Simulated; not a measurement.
# TiAs (P6_3/mmc): a series of runs

One crystal, TiAs, is run at these levels: PBEsol+D3(BJ), PBEsol+D4, PBE; tasks: relaxation of cell and atoms, single point.

Program: an electronic-structure code. These are calculated values, not measurements. Logs are shortened: lines on timing, memory, paths and dates and some standing lists are left out, and cuts for length are marked.

### Step 1. The crystal as given

Symmetry: P6_3/mmc, No. 194, hexagonal system. The conventional cell has a = 3.680 Å, b = 3.680 Å, c = 6.024 Å, α = 90.00°, β = 90.00°, γ = 120.00°. Around As (site symmetry -6m2) lie 6 Ti at 2.60 Å. Ti (site symmetry -3m) has 6 As at 2.60 Å as nearest neighbours.

The cell is a database's computed one.

### Step 2. Relaxation of cell and atoms, PBEsol+D3(BJ)

File input.yaml:

```yaml
crystal:
  lattice:
    - [3.6801875022, 0.0, 0.0]
    - [-1.8400937511, 3.1871358676, 0.0]
    - [0.0, 0.0, 6.02366704]
  atoms:
    - { symbol: As, position: [0.3333333333, 0.6666666667, 0.25] }
    - { symbol: As, position: [0.6666666667, 0.3333333333, 0.75] }
    - { symbol: Ti, position: [0.0, 0.0, 0.0] }
    - { symbol: Ti, position: [0.0, 0.0, 0.5] }
hamiltonian:
  xc: pbesol
  pseudopotentials: { kind: paw }
  dispersion: d3bj
kpoints:
  mp_grid: { grid: [8, 8, 5] }
scf:
  occupations: { method: fermi_dirac, width: 0.05 }
output:
  forces: true
  stress: true
  eigenvalues: true
  write_density: true
  write_potential: true
  elf: true
  volumetric_format: npy
relax:
  f_tol: 0.01
  max_steps: 40
  cell: { stress_tol: 0.05 }
```

Potentials or basis: built-in PAW.

Command:

```
dft run input.yaml --threads 2 --pin off --max-ram 5632MiB --backend cpu --events-out ev --progress --plain --runs-dir out
```

Log:

```text
Warning: RAYON_NUM_THREADS=2 ignored (pool sized by the plan → 2); use --threads N
Engine: dft, x86_64-unknown-linux-gnu
Pseudopotentials: kind: paw
Pseudopotential: As, paw, valence charge 15, recommended cutoff 420 eV (normal), As.paw
Pseudopotential: Ti, paw, valence charge 12, recommended cutoff 420 eV (normal), Ti.paw
Functional definition: PBEsol
  exchange = pbesol_x
  correlation = pbesol_c
Crystal: 4 atoms, lattice volume = 70.653 Å³
Basis set: ecut = 420 eV, 1389 PW (Γ), exchange–correlation on 50×50×90 points (8 copies of the dense FFT grid, shifted against one another)
Bands: 33, of which v1, the nominal top of the filled ones, is band 27 counted from 1 (26 counted from 0)
Symmetry: 24 space group operations
Space group: P63/mmc (ITA 194), of the structure as read, at distance tolerance 4.1e-5 Å
k-points: 30 of 320
Non-local potential: As, projectors of the file, l = 0: 2, l = 1: 2, l = 2: 3, l = 3: 1
Non-local potential: Ti, projectors of the file, l = 0: 3, l = 1: 2, l = 2: 3, l = 3: 1
PAW form: soft (Blöchl's): semilocal exchange-correlation on the pseudo side does not see the compensation charge
PAW frozen core: As, regenerated for the run's functional, and the local potential with it (the file was generated under x = pbe(κ = 0.804, μ = 0.2195149727645171), c = pbe(β = 0.06672455060314922))
PAW frozen core: Ti, regenerated for the run's functional, and the local potential with it (the file was generated under x = pbe(κ = 0.804, μ = 0.2195149727645171), c = pbe(β = 0.06672455060314922))
PAW one-centre angular grid: As, 590 points (default); XC on 64 Gauss nodes
PAW one-centre angular grid: Ti, 590 points (default); XC on 64 Gauss nodes
Initial density: superposition of atomic densities (neutral atoms: chi_scale 0, normalization atom), corrected by the library's trained network
Initial wavefunctions: pseudopotential atomic-orbital guess
Functional: x = pbesol(κ = 0.804, μ = 0.12345679012345678), c = pbesol(β = 0.046)
SCF iter   1: F=—  HF=-14579.751492 eV  |F-HF|=—  |Δ(HF+E_count)|=         —  Δρ=3.84e-3  dr2=8.31e-3  ethr=1.77e-3  ⟨swp⟩=5.7  Hψ=3637  notcnv=0
preconditioner: auto → Kerker (q_TF=auto, 2.609 Å⁻¹)  [metal: Δε(μ)=0.012 eV  Ē_g=6.001 eV  σ=0.050 eV  W_gap=0.06  n_scr=22 (ndim 8)  ℏωp=18.7 eV  f_vac=0.000  D(μ)=4.64/eV (n_scr^D=42)]
SCF iter   2: F=—  HF=-14579.748761 eV  |F-HF|=—  |Δ(HF+E_count)|=   2.73e-3  Δρ=1.59e-3  dr2=1.28e-3  ethr=1.54e-5  ⟨swp⟩=3.0  Hψ=2196  notcnv=0
SCF iter   3: F=—  HF=-14579.748619 eV  |F-HF|=—  |Δ(HF+E_count)|=   1.42e-4  Δρ=5.21e-4  dr2=1.82e-4  ethr=2.38e-6  ⟨swp⟩=2.8  Hψ=1770  notcnv=0
SCF iter   4: F=—  HF=-14579.748598 eV  |F-HF|=—  |Δ(HF+E_count)|=   2.11e-5  Δρ=9.45e-5  dr2=9.18e-6  ethr=3.38e-7  ⟨swp⟩=2.0  Hψ=1259  notcnv=0
SCF iter   5: F=—  HF=-14579.748611 eV  |F-HF|=—  |Δ(HF+E_count)|=   1.29e-5  Δρ=5.30e-5  dr2=3.06e-6  ethr=1.70e-8  ⟨swp⟩=2.0  Hψ=1745  notcnv=0
[... 60 lines left out ...]
SCF converged after 6 iterations
Free energy (F): -14579.903018 eV
Harris-Foulkes:  -14579.903018 eV  (|F-HF|=0.00e0)
Internal energy: -14579.872933 eV  (E = F + TS)
E sigma→0 (E₀):  -14579.887975 eV
Entropy (-TS):   -0.030085 eV (-7.521 meV/atom)
Fermi energy:    14.394766 eV
--- Per-component energies (eV) ---
  E_band       = -641.390910
  E_kinetic    = 760.793597
  E_local      = -4489.522147  (includes V_loc(G=0)·N_el)
  E_nonlocal   = -1317.303889
  E_hartree    = 2346.913804
  E_xc         = -356.111350
  E_vxc        = -408.664787  (∫ρ·V_xc dr)
  E_paw        = -5632.241762  (= ΣΔE_a)
  E_vpaw       = 119.478365  (= ΣTr[D̂ρ^β])
  E_aug_tail   = 0.000263  (compensation charges beyond the density's cutoff)
  E_ewald      = -5892.383674
  E_disp       = -2.229401  (pairwise vdW)
  E_core_change = 2.211626  (= ΣΔE_core)
  E_smearing   = -0.030085  (= −TS)
  E_closure    = -0.000000  (closes the sum)
  Σ components = -14579.903018   (vs F -14579.903018, Δ=0.00e0)
--- Forces (eV/Å), atoms counted from 1 ---
  atom   1  As     0.00000000    -0.00000000    -0.00000000
  atom   2  As    -0.00000000     0.00000000     0.00000000
  atom   3  Ti     0.00000000     0.00000000    -0.00000000
  atom   4  Ti     0.00000000     0.00000000     0.00000000
  max |Σ_I F_I| component: 2.31e-18 eV/Å
--- Stress (GPa, compression-positive) ---
       -0.005592       0.000000      -0.000000
        0.000000      -0.005592       0.000000
       -0.000000       0.000000      -0.011386
  P = ⅓ Tr σ = -0.0075 GPa (-0.075 kbar)
--- Band table (eV; the first three rows and the last of 30) ---
  k-point 0: bands = ["-42.4812", "-42.4551", "-20.9366", "-20.9366", "-20.9261", "-20.9261", "-20.9184", "-20.9184", "-20.9101", "-20.9098", "-20.9053", "-20.9053", "-18.9255", "-18.8799", "-18.8799", "-18.8503", "-18.8503", "-18.6542", "1.2390", "3.3880", "8.0481", "11.7082", "11.7082", "12.9229", "14.3574", "14.3574", "14.3865", "14.3865", "14.9903", "15.7358", "15.7358", "15.9965", "15.9965"]
  k-point 1: bands = ["-42.4787", "-42.4576", "-20.9363", "-20.9363", "-20.9289", "-20.9289", "-20.9154", "-20.9154", "-20.9101", "-20.9098", "-20.9059", "-20.9059", "-18.9002", "-18.8770", "-18.8770", "-18.8531", "-18.8531", "-18.6807", "1.3836", "3.0678", "8.5760", "11.8525", "11.8525", "12.5220", "13.8033", "13.8033", "14.4589", "14.4589", "14.9127", "15.5199", "15.5199", "16.7755", "16.7755"]
  k-point 2: bands = ["-42.4722", "-42.4641", "-20.9351", "-20.9351", "-20.9326", "-20.9326", "-20.9110", "-20.9110", "-20.9100", "-20.9098", "-20.9077", "-20.9077", "-18.8697", "-18.8697", "-18.8605", "-18.8605", "-18.8332", "-18.7494", "1.7979", "2.4145", "9.8256", "11.3116", "12.2774", "12.2774", "12.9547", "12.9547", "14.7428", "14.7428", "15.1401", "15.1401", "15.2348", "16.0131", "18.0081"]
  k-point 29: bands = ["-42.4627", "-42.4550", "-20.9430", "-20.9416", "-20.9363", "-20.9339", "-20.9082", "-20.9055", "-20.9047", "-20.9033", "-20.9017", "-20.9013", "-18.9646", "-18.9495", "-18.9294", "-18.9138", "-18.7900", "-18.7108", "3.7247", "3.7375", "9.2581", "9.4528", "10.4985", "11.0206", "11.4461", "11.4480", "14.4893", "14.5466", "15.6338", "15.9878", "16.1435", "16.4327", "16.6160"]
--- Relaxed structure (4 steps of the walk, 4 accepted, 1 SCFs on fresh bases) ---
  F+E_penalty+E_count = -14579.90301815 eV   max|allowed force component| = 3.180e-17 eV/Å   (the final SCF, on the basis selected at the relaxed cell)
  cell:  # Å, volume = 65.5133 Å³
    - [3.521492339886398, 0.0, 0.0]
    - [-1.760746169943199, 3.0497018255739254, 0.0]
    - [0.0, 0.0, 6.100213825511866]
  atoms:
    - { symbol: As, position: [0.33333333333333337, 0.6666666666666669, 0.25] }
    - { symbol: As, position: [0.6666666666666666, 0.3333333333333333, 0.75] }
    - { symbol: Ti, position: [-1.7187206303443228e-34, -9.69369599373247e-35, -7.460300357012344e-35] }
    - { symbol: Ti, position: [2.1362313923074576e-34, -2.6437352710179446e-35, 0.5] }
```

It took 23 s on 2 threads of Intel Xeon at 2.50GHz (Skylake/Cascade Lake), shared host; peak memory 0.43 GiB.

Results:

| Quantity | Value |
| --- | --- |
| Free energy | -14579.9030 eV |
| Relaxed volume | 16.38 Å³/atom |
| Relaxed cell | a = 3.521 Å, b = 3.521 Å, c = 6.100 Å, α = 90.00°, β = 90.00°, γ = 120.00° |
| Space group after relaxing (to 0.05 Å) | P6_3/mmc (No. 194) |
| Energy gained by relaxing | 38.6 meV/atom |
| Ionic steps | 5 |
| Pressure after relaxing | 0.0 GPa |
| Band gap on the k mesh | none (metal or under the smearing width) |

The path:
```
step  energy change (eV)  largest force (eV/Å)  volume (Å³)
   1              0.0000                0.0000        70.65
   2             -0.1316                0.0000        64.13
   3             -0.1547                0.0000        65.69
   4             -0.1551                0.0000        65.51
   5             -0.1544                0.0000        65.51
```

Final structure:
```cif
data_structure
_symmetry_space_group_name_H-M 'P 1'
_symmetry_Int_Tables_number 1
_cell_length_a 3.5215
_cell_length_b 3.5215
_cell_length_c 6.1002
_cell_angle_alpha 90.000
_cell_angle_beta 90.000
_cell_angle_gamma 120.000
_cell_volume 65.51
loop_
_atom_site_label
_atom_site_type_symbol
_atom_site_fract_x
_atom_site_fract_y
_atom_site_fract_z
_atom_site_occupancy
As1 As 0.33333 0.66667 0.25000 1
As2 As 0.66667 0.33333 0.75000 1
Ti1 Ti 0.00000 0.00000 0.00000 1
Ti2 Ti 0.00000 0.00000 0.50000 1
```

Caveat: the plane-wave basis is chosen anew once the cell has moved, so the energies of steps on either side of that aren't comparable; pairwise dispersion overbinds metals, which lowers pressure and volume; the PAW data sets come from PBE, with cores solved anew for the run's functional, which leaves a small shift of forces and pressure.

### Step 3. Relaxation of cell and atoms, PBEsol+D4

Changes to input.yaml since step 2:

```diff
@@ -13,3 +13,3 @@
   pseudopotentials: { kind: paw }
-  dispersion: d3bj
+  dispersion: d4
 kpoints:
@@ -22,6 +22,2 @@
   eigenvalues: true
-  write_density: true
-  write_potential: true
-  elf: true
-  volumetric_format: npy
 relax:
```

Potentials or basis: built-in PAW.

Command:

```
dft run input.yaml --threads 2 --pin off --max-ram 5632MiB --backend cpu --events-out ev --progress --plain --runs-dir out
```

Wall time 21 s (2 threads of Intel Xeon at 2.50GHz (Skylake/Cascade Lake), shared host); peak memory 0.43 GiB.

It converged, with:

```
Free energy                            : -14578.5708 eV
Relaxed volume                         : 16.81 Å³/atom
Relaxed cell                           : a = 3.566 Å, b = 3.566 Å, c = 6.107 Å, α = 90.00°, β = 90.00°, γ = 120.00°
Space group after relaxing (to 0.05 Å) : P6_3/mmc (No. 194)
Energy gained by relaxing              : 17.3 meV/atom
Ionic steps                            : 5
Pressure after relaxing                : 0.0 GPa
Band gap on the k mesh                 : none (metal or under the smearing width)
```

The path:
```tsv
step	energy change (eV)	largest force (eV/Å)	volume (Å³)
1	0.0000	0.0000	70.65
2	-0.0613	0.0000	66.41
3	-0.0696	0.0000	67.32
4	-0.0696	0.0000	67.25
5	-0.0692	0.0000	67.25
```

Final structure:
```yaml
crystal:
  lattice:
    - [3.56599, 0.00000, 0.00000]
    - [-1.78300, 3.08824, 0.00000]
    - [0.00000, 0.00000, 6.10688]
  atoms:
    - { symbol: As, position: [0.33333, 0.66667, 0.25000] }
    - { symbol: As, position: [0.66667, 0.33333, 0.75000] }
    - { symbol: Ti, position: [0.00000, 0.00000, 0.00000] }
    - { symbol: Ti, position: [0.00000, 0.00000, 0.50000] }
```

Levels at points of the mesh, in eV from the Fermi level:
```csv
k point,band 24,band 25,band 26,band 27,band 28,band 29,band 30,band 31
"(0.00, 0.00, 0.00)",-1.42,-0.07,-0.07,-0.02,-0.02,0.61,1.19,1.19
"(0.00, -0.50, 0.00)",-3.07,-2.87,-1.56,-1.14,0.36,1.12,1.33,1.68
```

Caveat: the plane-wave basis is chosen anew once the cell has moved, so the energies of steps on either side of that aren't comparable; pairwise dispersion overbinds metals, which lowers pressure and volume; the PAW data sets come from PBE, with cores solved anew for the run's functional, which leaves a small shift of forces and pressure.

### Step 4. Single point, PBE

Changes to input.yaml since step 3:

```diff
@@ -11,5 +11,4 @@
 hamiltonian:
-  xc: pbesol
+  xc: pbe
   pseudopotentials: { kind: paw }
-  dispersion: d4
 kpoints:
@@ -17,3 +16,3 @@
 scf:
-  occupations: { method: fermi_dirac, width: 0.05 }
+  occupations: { method: gaussian, width: 0.016 }
 output:
@@ -22,5 +21 @@
   eigenvalues: true
-relax:
-  f_tol: 0.01
-  max_steps: 40
-  cell: { stress_tol: 0.05 }
```

Command:

```
dft run input.yaml --threads 2 --pin off --max-ram 5632MiB --backend cpu --events-out ev --progress --plain --runs-dir out
```

Run time: 3.8 s. Hardware: 2 threads of Intel Xeon at 2.50GHz (Skylake/Cascade Lake), shared host; peak memory 0.41 GiB.

Results (log left out):

* Free energy: -14715.2495 eV
* Pressure: 1.1 GPa
* Band gap on the k mesh: none (metal or under the smearing width)

Stress tensor (GPa, compression positive):
```
0.50 0.00 0.00
0.00 0.50 0.00
0.00 0.00 2.15
```

Levels at points of the mesh, in eV from the Fermi level:
```tsv
k point	band 24	band 25	band 26	band 27	band 28	band 29	band 30	band 31
(0.00, 0.00, 0.00)	-1.38	-0.22	-0.22	-0.08	-0.08	0.75	0.79	0.79
(0.00, -0.50, 0.00)	-3.06	-2.93	-1.54	-1.46	0.56	1.01	1.05	1.28
```

### Step 5. Single point, PBE

Changes to input.yaml since step 4:

```diff
@@ -16,3 +16,3 @@
 scf:
-  occupations: { method: gaussian, width: 0.016 }
+  occupations: { method: gaussian, width: 0.017 }
 output:
```

Potentials or basis: built-in PAW.

Command:

```
dft run input.yaml --threads 2 --pin off --max-ram 5632MiB --backend cpu --events-out ev --progress --plain --runs-dir out
```

Log:

```text
Warning: RAYON_NUM_THREADS=2 ignored (pool sized by the plan → 2); use --threads N
[... 4 set-up lines as earlier in the session ...]
Functional definition: PBE
  parameter kappa = 0.804
  parameter beta = 0.06672455060314922
  exchange = pbe_x(kappa = kappa, mu = beta*pi^2/3)
  correlation = pbe_c(beta = beta)
Crystal: 4 atoms, lattice volume = 70.653 Å³
Basis set: ecut = 420 eV, 1389 PW (Γ), exchange–correlation on 50×50×90 points (8 copies of the dense FFT grid, shifted against one another)
Bands: 33, of which v1, the nominal top of the filled ones, is band 27 counted from 1 (26 counted from 0)
[... 2 set-up lines as earlier in the session ...]
k-points: 30 of 320
[... 7 set-up lines as earlier in the session ...]
Functional: x = pbe(κ = 0.804, μ = 0.2195149727645171), c = pbe(β = 0.06672455060314922)
SCF iter   1: F=—  HF=-14715.250158 eV  |F-HF|=—  |Δ(HF+E_count)|=         —  Δρ=2.12e-3  dr2=2.76e-3  ethr=1.77e-3  ⟨swp⟩=6.2  Hψ=3651  notcnv=0
preconditioner: auto → Kerker (q_TF=auto, 2.609 Å⁻¹)  [metal: Δε(μ)=0.003 eV  Ē_g=5.953 eV  σ=0.017 eV  W_gap=0.10  n_scr=22 (ndim 8)  ℏωp=18.7 eV  f_vac=0.000  D(μ)=11.84/eV (n_scr^D=196)]
SCF iter   2: F=—  HF=-14715.249606 eV  |F-HF|=—  |Δ(HF+E_count)|=   5.52e-4  Δρ=1.16e-3  dr2=9.12e-4  ethr=5.12e-6  ⟨swp⟩=2.7  Hψ=2100  notcnv=0  defer=40
SCF iter   3: F=—  HF=-14715.249695 eV  |F-HF|=—  |Δ(HF+E_count)|=   8.94e-5  Δρ=3.40e-4  dr2=1.18e-4  ethr=1.69e-6  ⟨swp⟩=2.0  Hψ=1699  notcnv=0  defer=40
SCF iter   4: F=—  HF=-14715.249632 eV  |F-HF|=—  |Δ(HF+E_count)|=   6.29e-5  Δρ=1.61e-4  dr2=2.76e-5  ethr=2.18e-7  ⟨swp⟩=2.0  Hψ=1680  notcnv=0  defer=40
SCF iter   5: F=—  HF=-14715.249643 eV  |F-HF|=—  |Δ(HF+E_count)|=   1.10e-5  Δρ=5.56e-5  dr2=1.64e-6  ethr=5.12e-8  ⟨swp⟩=2.0  Hψ=1219  notcnv=0  defer=40
SCF iter   6: F=-14715.249643 eV  HF=-14715.249643 eV  |F-HF|=1.90e-8  |Δ(HF+E_count)|=   4.17e-7  Δρ=9.70e-6  dr2=4.68e-8  ethr=1.85e-10  ⟨swp⟩=5.9  Hψ=4210  notcnv=0
SCF 1 converged in 6 iterations: F = -14715.249643 eV  dr2 = 4.68e-8
SCF converged after 6 iterations
Free energy (F): -14715.249643 eV
Harris-Foulkes:  -14715.249643 eV  (|F-HF|=1.90e-8)
Internal energy: -14715.247899 eV  (E = F + TS)
E sigma→0 (E₀):  -14715.248771 eV
Entropy (-TS):   -0.001745 eV (-0.436 meV/atom)
Fermi energy:    13.348686 eV
--- Per-component energies (eV) ---
  E_band       = -704.097950
  E_kinetic    = 754.810161
  E_local      = -4720.271507  (includes V_loc(G=0)·N_el)
  E_nonlocal   = -1324.488622
  E_hartree    = 2435.537924
  E_xc         = -356.149182
  E_vxc        = -406.335573  (∫ρ·V_xc dr)
  E_paw        = -5766.484209  (= ΣΔE_a)
  E_vpaw       = 121.115598  (= ΣTr[D̂ρ^β])
  E_aug_tail   = 0.000264  (compensation charges beyond the density's cutoff)
  E_ewald      = -5738.202728
  E_smearing   = -0.001745  (= −TS)
  E_closure    = -0.000000  (closes the sum)
  Σ components = -14715.249643   (vs F -14715.249643, Δ=0.00e0)
--- Forces (eV/Å), atoms counted from 1 ---
  atom   1  As    -0.00000000    -0.00000000     0.00000000
  atom   2  As    -0.00000000     0.00000000     0.00000000
  atom   3  Ti    -0.00000000     0.00000000    -0.00000000
  atom   4  Ti     0.00000000     0.00000000     0.00000000
  max |Σ_I F_I| component: 4.63e-18 eV/Å
--- Stress (GPa, compression-positive) ---
        0.503655       0.000000       0.000000
       -0.000000       0.503655       0.000000
        0.000000       0.000000       2.150459
  P = ⅓ Tr σ = 1.0526 GPa (10.526 kbar)
--- Band table (eV; the first three rows and the last of 30) ---
  k-point 0: bands = ["-44.0046", "-43.9765", "-22.0483", "-22.0483", "-22.0402", "-22.0402", "-22.0305", "-22.0305", "-22.0286", "-22.0274", "-22.0191", "-22.0191", "-20.3119", "-20.3119", "-20.2893", "-20.2818", "-20.2818", "-20.0125", "0.5182", "2.6149", "7.3540", "10.4496", "10.4496", "11.9735", "13.1259", "13.1259", "13.2677", "13.2677", "14.0971", "14.1403", "14.1403", "14.8409", "14.8409"]
  k-point 1: bands = ["-44.0019", "-43.9792", "-22.0481", "-22.0481", "-22.0422", "-22.0422", "-22.0284", "-22.0282", "-22.0282", "-22.0274", "-22.0197", "-22.0197", "-20.3091", "-20.3091", "-20.2847", "-20.2847", "-20.2634", "-20.0395", "0.6594", "2.3040", "7.8761", "10.5931", "10.5931", "11.7013", "12.5723", "12.5723", "13.2316", "13.2316", "13.8272", "14.2719", "14.2719", "15.3581", "15.3581"]
  k-point 2: bands = ["-43.9949", "-43.9863", "-22.0471", "-22.0471", "-22.0451", "-22.0451", "-22.0281", "-22.0277", "-22.0244", "-22.0244", "-22.0214", "-22.0214", "-20.3016", "-20.3016", "-20.2922", "-20.2922", "-20.1951", "-20.1096", "1.0642", "1.6668", "9.1185", "10.5917", "11.0164", "11.0164", "11.6959", "11.6959", "13.5267", "13.5267", "13.9343", "13.9343", "14.0024", "14.7821", "16.5068"]
  k-point 29: bands = ["-43.9901", "-43.9816", "-22.0523", "-22.0508", "-22.0458", "-22.0445", "-22.0243", "-22.0242", "-22.0221", "-22.0190", "-22.0176", "-22.0172", "-20.3612", "-20.3484", "-20.3379", "-20.3247", "-20.1690", "-20.0867", "2.6702", "2.6757", "8.4015", "8.5881", "9.5019", "10.0413", "10.6295", "10.6409", "13.4630", "13.5856", "14.2101", "14.5787", "14.7508", "14.9914", "15.2082"]
```

It took 4 s on 2 threads of Intel Xeon at 2.50GHz (Skylake/Cascade Lake), shared host; peak memory 0.41 GiB.

Results:

* Free energy: -14715.2496 eV
* Pressure: 1.1 GPa
* Band gap on the k mesh: none (metal or under the smearing width)

Levels at points of the mesh, in eV from the Fermi level:
```tsv
k point	band 24	band 25	band 26	band 27	band 28	band 29	band 30	band 31
(0.00, 0.00, 0.00)	-1.38	-0.22	-0.22	-0.08	-0.08	0.75	0.79	0.79
(0.00, -0.50, 0.00)	-3.06	-2.93	-1.54	-1.46	0.56	1.01	1.05	1.28
```

### Step 6. Summary

| task | level | cell | smearing | gap on the mesh (eV) | pressure (GPa) | relaxed volume (Å³/atom) |
| --- | --- | --- | --- | --- | --- | --- |
| relaxation of cell and atoms | PBEsol+D3(BJ) | relaxed | fermi-dirac 0.05 eV | none | 0.0 | 16.38 |
| relaxation of cell and atoms | PBEsol+D4 | relaxed | fermi-dirac 0.05 eV | none | 0.0 | 16.81 |
| single point | PBE | as given | gaussian 0.016 eV | none | 1.1 | - |
| single point | PBE | as given | gaussian 0.017 eV | none | 1.1 | - |

Alike in all rows: potentials or basis built-in PAW; no spin polarisation; k mesh 8 × 8 × 5; cutoff (eV) 420.

Caveats: the plane-wave basis is chosen anew once the cell has moved, so the energies of steps on either side of that aren't comparable (some runs); pairwise dispersion overbinds metals, which lowers pressure and volume (some runs); the PAW data sets come from PBE, with cores solved anew for the run's functional, which leaves a small shift of forces and pressure (some runs).

Total energies depend on the potentials used, so only differences within one code and one set of settings carry meaning.
